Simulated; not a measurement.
Input and command of a calculation (plane waves; scalar-relativistic PAW potentials unless the input names others):

```yaml
crystal:
  lattice:
    - [4.7996152818, -2.7710591749, 5.3056159552]
    - [-1.0e-10, 5.5421183499, 5.3056159552]
    - [-4.7996152817, -2.771059175, 5.3056159552]
  atoms:
    - { symbol: B, position: [0.2779041493, 0.6112374827, 0.6112374827] }
    - { symbol: B, position: [0.944570816, 0.2779041493, 0.2779041493] }
    - { symbol: B, position: [0.2779041493, 0.2779041493, 0.944570816] }
    - { symbol: B, position: [0.6112374827, 0.6112374827, 0.2779041493] }
    - { symbol: B, position: [0.944570816, 0.944570816, 0.6112374827] }
    - { symbol: B, position: [0.2779041493, 0.944570816, 0.2779041493] }
    - { symbol: B, position: [0.944570816, 0.6112374827, 0.944570816] }
    - { symbol: B, position: [0.6112374827, 0.944570816, 0.944570816] }
    - { symbol: B, position: [0.2223485938, 0.2223485938, 0.5556819271] }
    - { symbol: B, position: [0.8890152605, 0.5556819271, 0.5556819271] }
    - { symbol: B, position: [0.5556819271, 0.2223485938, 0.2223485938] }
    - { symbol: B, position: [0.8890152605, 0.2223485938, 0.8890152605] }
    - { symbol: B, position: [0.2223485938, 0.5556819271, 0.2223485938] }
    - { symbol: B, position: [0.5556819271, 0.8890152605, 0.5556819271] }
    - { symbol: B, position: [0.8890152605, 0.8890152605, 0.2223485938] }
    - { symbol: B, position: [0.5556819271, 0.5556819271, 0.8890152605] }
    - { symbol: B, position: [0.2223485938, 0.8890152605, 0.8890152605] }
    - { symbol: P, position: [0.7326268869, 0.3983697838, 0.7389225816], spin: 0.25 }
    - { symbol: P, position: [0.4026514062, 0.7359847395, 0.7359847395] }
    - { symbol: P, position: [0.0693180729, 0.4026514062, 0.4026514062] }
    - { symbol: P, position: [0.4026514062, 0.4026514062, 0.0693180729] }
    - { symbol: P, position: [0.7359847395, 0.7359847395, 0.4026514062] }
    - { symbol: P, position: [0.0693180729, 0.0693180729, 0.7359847395] }
    - { symbol: P, position: [0.4026514062, 0.0693180729, 0.4026514062] }
    - { symbol: P, position: [0.0693180729, 0.7359847395, 0.0693180729] }
    - { symbol: P, position: [0.7359847395, 0.0693180729, 0.0693180729] }
    - { symbol: P, position: [0.3445557019, 0.3540336846, 0.6698680863], spin: 0.25 }
    - { symbol: P, position: [0.0137625173, 0.680429184, 0.680429184] }
    - { symbol: P, position: [0.6789996406, 0.3459017758, 0.3361076918], spin: 0.25 }
    - { symbol: P, position: [0.0137625173, 0.3470958507, 0.0137625173] }
    - { symbol: P, position: [0.3470958507, 0.680429184, 0.3470958507] }
    - { symbol: P, position: [0.6809354796, 0.0164919505, 0.6818318209], spin: 0.25 }
    - { symbol: P, position: [0.0137625173, 0.0137625173, 0.3470958507] }
    - { symbol: P, position: [0.680429184, 0.680429184, 0.0137625173] }
    - { symbol: P, position: [0.3470958507, 0.0137625173, 0.0137625173] }
  host:
    lattice:
      - [3.1997435212, 0.0, 0.0]
      - [-1.5998717606, 2.7710591749, 0.0]
      - [0.0, 0.0, 5.3056159552]
    atoms:
      - { symbol: B, position: [0.6666666667, 0.3333333333, 0.5003791147] }
      - { symbol: B, position: [0.3333333333, 0.6666666667, 0.0003791147] }
      - { symbol: P, position: [0.6666666667, 0.3333333333, 0.8746208853] }
      - { symbol: P, position: [0.3333333333, 0.6666666667, 0.3746208853] }
basis:
  ecutwfc: 420
  xc_grid: 2
kpoints:
  mp_grid: { grid: [1, 1, 1], shift: [0.5, 0.5, 0.5] }
hamiltonian:
  xc: pbe
scf:
  occupations: { method: gaussian, width: 0.05 }
output:
  forces: true
  eigenvalues: true
magnetization:
  spin_polarized: true
relax:
  adjacent_minimum: "off"
  f_tol: 0.025
  max_steps: 45
```

```bash
dft run input.yaml --threads 4 --pin off --max-ram 10240MiB --backend cpu --events-out ev --progress --plain --runs-dir out
```

Abridged log:
```
The last accepted step is kept in <dir> (removed where the run ends without a failure and the disk answers)
Pseudopotentials: kind: paw
Pseudopotential: B, paw, valence charge 3, recommended cutoff 420 eV (normal)
Pseudopotential: P, paw, valence charge 5, recommended cutoff 420 eV (normal)
Functional definition: PBE
Crystal: 35 atoms, lattice volume = 423.389 Å³
Basis set: ecut = 420 eV, 8219 PW (Γ), exchange–correlation on 108×108×108 points (8 copies of the dense FFT grid, shifted against one another)
Bands: 106, of which v1, the nominal top of the filled ones, is band 71 counted from 1 (70 counted from 0)
Symmetry: 1 space group operations
Space group: P1 (ITA 1), of the structure as read, at distance tolerance 7.5e-5 Å
Magnetic group: BNS 1.1 (UNI 1), of the structure as read, at distance tolerance 7.5e-5 Å
k-points: 1
Initial density: superposition of atomic densities (chi_scale 0.1, normalization cell)
Starting moments: Σ|m| = 1 μB on 4 of 35 sites
Initial wavefunctions: pseudopotential atomic-orbital guess
Functional: x = pbe(κ = 0.804, μ = 0.21951497), c = pbe(β = 0.06672455)
SCF iter   1: F=—  HF=-16270.132170 eV  |F-HF|=—  |Δ(HF+E_count)|=         —  Δρ=4.57e-2 (↑4.55e-2 ↓4.57e-2) dr2=4.08e1  dr2_m=5.19e-2  M=0.990 μB ∫|m|=1.040 μB  β_m=0.30  ethr=3.10e-3  ⟨swp⟩=7.0  Hψ=1078  notcnv=0  defer=2
spin=Collinear: Resta preconditioning applied to the charge; magnetization (m = ρ↑ − ρ↓) channel mixes plain (no charge-response kernel on spin).
SCF iter   2: F=—  HF=-16262.246105 eV  |F-HF|=—  |Δ(HF+E_count)|=    7.89e0  Δρ=3.02e-2 (↑3.00e-2 ↓3.02e-2) dr2=1.66e1  dr2_m=2.49e-2  M=1.000 μB ∫|m|=1.043 μB  β_m=0.30  ethr=3.10e-3  ⟨swp⟩=2.0  Hψ=364  notcnv=0  defer=56
SCF iter   3: F=—  HF=-16257.417362 eV  |F-HF|=—  |Δ(HF+E_count)|=    4.83e0  Δρ=9.32e-3 (↑9.31e-3 ↓9.32e-3) dr2=1.46e0  dr2_m=1.41e-2  M=1.000 μB ∫|m|=1.046 μB  β_m=0.30  ethr=3.10e-3  ⟨swp⟩=3.0  Hψ=326  notcnv=0  defer=56
SCF iter   4: F=—  HF=-16257.119594 eV  |F-HF|=—  |Δ(HF+E_count)|=   2.98e-1  Δρ=3.72e-3 (↑3.72e-3 ↓2.47e-3) dr2=1.54e-1  dr2_m=1.52e-2  M=1.000 μB ∫|m|=1.084 μB  β_m=0.30  ethr=1.04e-3  ⟨swp⟩=3.0  Hψ=400  notcnv=0  defer=56
SCF iter   5: F=—  HF=-16257.136493 eV  |F-HF|=—  |Δ(HF+E_count)|=   1.69e-2  Δρ=2.23e-3 (↑2.23e-3 ↓1.71e-3) dr2=2.78e-2  dr2_m=8.02e-3  M=1.000 μB ∫|m|=1.085 μB  β_m=0.30  ethr=1.09e-4  ⟨swp⟩=1.5  Hψ=185  notcnv=0  defer=56
SCF iter   6: F=—  HF=-16257.156397 eV  |F-HF|=—  |Δ(HF+E_count)|=   1.99e-2  Δρ=1.56e-3 (↑1.56e-3 ↓1.38e-3) dr2=8.97e-3  dr2_m=5.03e-3  M=1.000 μB ∫|m|=1.102 μB  β_m=0.30  ethr=1.97e-5  ⟨swp⟩=2.5  Hψ=281  notcnv=0  defer=56
SCF iter   7: F=—  HF=-16257.170869 eV  |F-HF|=—  |Δ(HF+E_count)|=   1.45e-2  Δρ=9.83e-4 (↑9.80e-4 ↓9.83e-4) dr2=9.70e-4  dr2_m=3.56e-3  M=1.000 μB ∫|m|=1.134 μB  β_m=0.30  ethr=6.36e-6  ⟨swp⟩=2.0  Hψ=304  notcnv=0  defer=56
SCF iter   8: F=—  HF=-16257.174613 eV  |F-HF|=—  |Δ(HF+E_count)|=   3.74e-3  Δρ=8.83e-4 (↑8.83e-4 ↓8.10e-4) dr2=4.23e-4  dr2_m=2.72e-3  M=1.000 μB ∫|m|=1.171 μB  β_m=0.30  ethr=6.88e-7  ⟨swp⟩=2.0  Hψ=325  notcnv=0  defer=56
   ...
  atom  25  P     -0.00143653    -0.00118620     0.00193488
  atom  26  P      0.00249232    -0.00755690     0.00189709
  atom  27  P     -0.00173681     0.00102013    -0.00062862
  atom  28  P     -0.00594426    -0.00329903     0.00100487
  atom  29  P     -0.00136775     0.00037601     0.00680365
  atom  30  P     -0.00524134     0.00179852     0.00326009
  atom  31  P      0.00480451     0.00005982    -0.00072815
  atom  32  P      0.00261633    -0.00408077    -0.00309866
  atom  33  P      0.00250263     0.00379410    -0.00134121
  atom  34  P     -0.00245829    -0.00906883     0.00300883
  atom  35  P     -0.00389184    -0.00057249    -0.00323719
--- Relaxed structure (6 steps of the walk, 5 accepted, 0 SCFs on fresh bases) ---
  F+E_penalty+E_count = -16257.57255087 eV   max|allowed force component| = 9.069e-3 eV/Å
  atoms:
    - { symbol: B, position: [0.27803649, 0.61335300, 0.61093540] }
    - { symbol: B, position: [0.94380380, 0.27681326, 0.28144075] }
    - { symbol: B, position: [0.28094087, 0.27760443, 0.94484415] }
    - { symbol: B, position: [0.60985197, 0.61077815, 0.28143205] }
    - { symbol: B, position: [0.94636168, 0.94502118, 0.61095196] }
    - { symbol: B, position: [0.27732576, 0.94430174, 0.27678631] }
    - { symbol: B, position: [0.94699061, 0.61397985, 0.94455452] }
    - { symbol: B, position: [0.61064423, 0.94788472, 0.94486478] }
    - { symbol: B, position: [0.21888441, 0.22286847, 0.55577839] }
    - { symbol: B, position: [0.88737270, 0.55434728, 0.56154136] }
    - { symbol: B, position: [0.55441134, 0.22139121, 0.21828332] }
    - { symbol: B, position: [0.88862285, 0.22663993, 0.88935167] }
    - { symbol: B, position: [0.22152106, 0.55517655, 0.22308882] }
    - { symbol: B, position: [0.55588173, 0.88588796, 0.55579673] }
    - { symbol: B, position: [0.88819011, 0.88849452, 0.22310986] }
    - { symbol: B, position: [0.55967989, 0.55559407, 0.88932058] }
    - { symbol: B, position: [0.22289017, 0.88984722, 0.88873341] }
    - { symbol: P, position: [0.73456968, 0.40152687, 0.73851330] }
    - { symbol: P, position: [0.40312958, 0.73515213, 0.73755012] }
    - { symbol: P, position: [0.06711456, 0.40396694, 0.40445656] }
    - { symbol: P, position: [0.40242177, 0.40485758, 0.06833045] }
    - { symbol: P, position: [0.73697408, 0.73409561, 0.40447516] }
    - { symbol: P, position: [0.06818354, 0.07009883, 0.73756627] }
    - { symbol: P, position: [0.40237546, 0.06936909, 0.40338342] }
    - { symbol: P, position: [0.07006088, 0.73704843, 0.06975516] }
    - { symbol: P, position: [0.73787157, 0.06938633, 0.06834779] }
    - { symbol: P, position: [0.32790233, 0.35163982, 0.68309228] }
    - { symbol: P, position: [0.01528692, 0.68228490, 0.67968855] }
    - { symbol: P, position: [0.68553200, 0.35249564, 0.31532205] }
    - { symbol: P, position: [0.01461507, 0.34941509, 0.01018672] }
    - { symbol: P, position: [0.34634604, 0.68080764, 0.34655025] }
    - { symbol: P, position: [0.68462451, -0.00499955, 0.68309555] }
    - { symbol: P, position: [0.01383252, 0.01331867, 0.34656352] }
    - { symbol: P, position: [0.68242956, 0.68162587, 0.01016346] }
    - { symbol: P, position: [0.34726136, 0.01421381, 0.01369889] }
```

Apart from outputs and empty bands, the input differs from a reference run on usual settings in kpoints.mp_grid.grid: [2, 2, 2] → [1, 1, 1]; scf.occupations.width: 0.01 → 0.05. The reference, at the same start, ended its own course with largest force 0.026 eV/Å, no gap on the mesh. This run converged in 58 SCF iterations over all its steps (reference: 34) with an energy at zero smearing 186 meV/atom above the reference's, largest force 0.010 eV/Å, gap on the mesh 0.20 eV. Its k mesh is looser than usual, and the result moved.

The run took 23 s on 4 threads of Arm Neoverse V1, with other jobs on the host, peak memory 0.8 GiB.